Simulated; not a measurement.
## K₂NiO₂ from a semilocal functional to hybrids

```cif
data_structure
_symmetry_space_group_name_H-M 'I4/mmm'
_symmetry_Int_Tables_number 139
_cell_length_a 3.9269
_cell_length_b 3.9269
_cell_length_c 13.0082
_cell_angle_alpha 90.000
_cell_angle_beta 90.000
_cell_angle_gamma 90.000
_cell_volume 200.60
loop_
_atom_site_label
_atom_site_type_symbol
_atom_site_symmetry_multiplicity
_atom_site_Wyckoff_symbol
_atom_site_fract_x
_atom_site_fract_y
_atom_site_fract_z
_atom_site_occupancy
K1 K 4 e 0.50000 0.50000 0.15862 1
Ni1 Ni 2 a 0.00000 0.00000 0.00000 1
O1 O 4 e 0.50000 0.50000 0.36698 1
```

All runs: unnamed code, plane waves and PAW, scalar-relativistic (no spin–orbit coupling), 4×4×4 k-mesh, Gaussian smearing of 0.05 eV. Semilocal reference PBE +U (Ni: 6.2 eV), ferromagnetic start: gap 2.49 eV, pressure 1.0 GPa, largest spin moment 1.40 μB. The hybrids carry no U and start from the reference's converged state.

Problem. Order these functionals by the gap that they give, smallest first.
A. r2SCAN50, ferromagnetic start
B. PBE0-type hybrid with an exact-exchange fraction of 0.3, ferromagnetic start
C. PBE0, ferromagnetic start
D. HSE06-type hybrid with an exact-exchange fraction of 0.15 and a screening parameter of 0.1 Å⁻¹, ferromagnetic start

Solution. D (2.58 eV), C (4.40 eV), B (5.24 eV), A (7.36 eV).

Problem. What are the full results?

Solution. 
```
                                                                                                         functional      gap  pressure (GPa)  stress xx / yy / zz (GPa)  largest spin moment in an atom's sphere (μB)  cutoff (eV)  core-seconds
HSE06-type hybrid with an exact-exchange fraction of 0.15 and a screening parameter of 0.1 Å⁻¹, ferromagnetic start  2.58 eV            -1.3           0.7 / 0.7 / -5.3                                          1.35          420           160
                                                                                          PBE0, ferromagnetic start  4.40 eV            -1.7           0.4 / 0.4 / -6.0                                          1.44          420           170
                                       PBE0-type hybrid with an exact-exchange fraction of 0.3, ferromagnetic start  5.24 eV            -1.9           0.3 / 0.3 / -6.2                                          1.49          420           170
                                                                                      r2SCAN50, ferromagnetic start  7.36 eV            -2.6         -0.7 / -0.7 / -6.5                                          1.65          500           270
```

In the PBE0 form, going from an exact-exchange fraction of 0.25 to 0.30 opens the gap by 0.84 eV, or 1.68 eV for each tenth. On shared hosts the hybrid runs at the reference's cutoff took roughly 28 to 29 times the core time of the semilocal one on the same mesh from its converged state, with some more bands. In r2SCAN50 the gap lies between opposite spins; within one spin it is 7.58 eV or more.

Caveats: at least one run has a pressure over 8 GPa or diagonal stresses over 5 GPa apart; core times come from shared hosts and scatter; gaps are read on a coarse mesh; in at least one run the atoms feel forces of over 1 eV/Å; not tested for a lower state; only parallel moments were run, and the real order may differ, which changes gaps; state of the open shells carried from another run; stress loosely converged.

Hardware used for the timed runs behind this: 4 threads of Arm Neoverse V2. The machines were shared with other jobs. The program was a development build.
